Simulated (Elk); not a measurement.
CaHg: computed DOS

Space group Pm-3m (No. 221). a = 3.755 Å, b = 3.755 Å, c = 3.755 Å, α = 90.00°, β = 90.00°, γ = 90.00°
```tsv
atom	site	symmetry	x	y	z
Ca	1a	m-3m	0.0000	0.0000	0.0000
Hg	1b	m-3m	0.5000	0.5000	0.5000
```

The runs use the primitive cell with vectors (3.755, 0.000, 0.000), (0.000, 3.755, 0.000), (0.000, 0.000, 3.755) Å, to which the k mesh refers.

Structure from Materials Project entry mp-11286 (possibly hypothetical), not relaxed further.

Spin–orbit coupling is left out, though it moves levels of the heavy atoms by tenths of an eV or more.

These are results of DFT, PBE, all-electron APW+lo, Dirac cores, scalar-relativistic bands (Elk 11.2.3 with local patches), not measurements.

Numerical set-up: a Γ-centred 9×9×9 k mesh, Fermi–Dirac smearing of 0.0544 eV, R·Kmax = 8 on the mean sphere radius, lmax = 10, no spin polarisation; local orbitals for empty d or f shells were added to the species files; no run of a second program bears this one out, and levels, gaps and moments can depend on Elk's basis and start.

States per eV and cell, averaged over 0.6 eV, from -5.5 to 3.5 eV, with energies (bin centres) from the Fermi level; empty bins are left out. The partial columns, the largest 3 alone, are parts inside the muffin-tin spheres by angular momentum, or the part between the spheres (interstitial), summed over atoms of an element.

```tsv
E (eV)	total	interstitial	Ca d	Hg p
-5.3	0.67	0.27	0.01	0.01
-4.8	0.92	0.35	0.02	0.02
-4.2	0.67	0.24	0.03	0.01
-3.6	0.26	0.09	0.01	0.01
-3.0	0.08	0.03	0.00	0.00
-2.4	0.16	0.09	0.01	0.03
-1.9	0.36	0.22	0.02	0.07
-1.3	0.68	0.41	0.04	0.14
-0.7	1.51	0.87	0.15	0.34
-0.1	1.23	0.68	0.16	0.27
0.5	1.07	0.57	0.19	0.22
1.0	1.11	0.55	0.29	0.18
1.6	1.36	0.63	0.49	0.11
2.2	2.91	1.26	1.20	0.21
2.8	2.44	0.95	1.07	0.25
3.3	1.87	0.64	1.02	0.08
```

Q: Which of the resolved shells contributes most within 0.3 eV of the Fermi level?

A: Hg p, with 22 % of all states there; Ca d follows with 14 %.

Cost: the Elk run behind this (2 atoms in its input) took 84 s of wall time on one thread of Arm Neoverse N1. Launch command: `OMP_NUM_THREADS=1 elk`. The host was shared, so the time is rough.
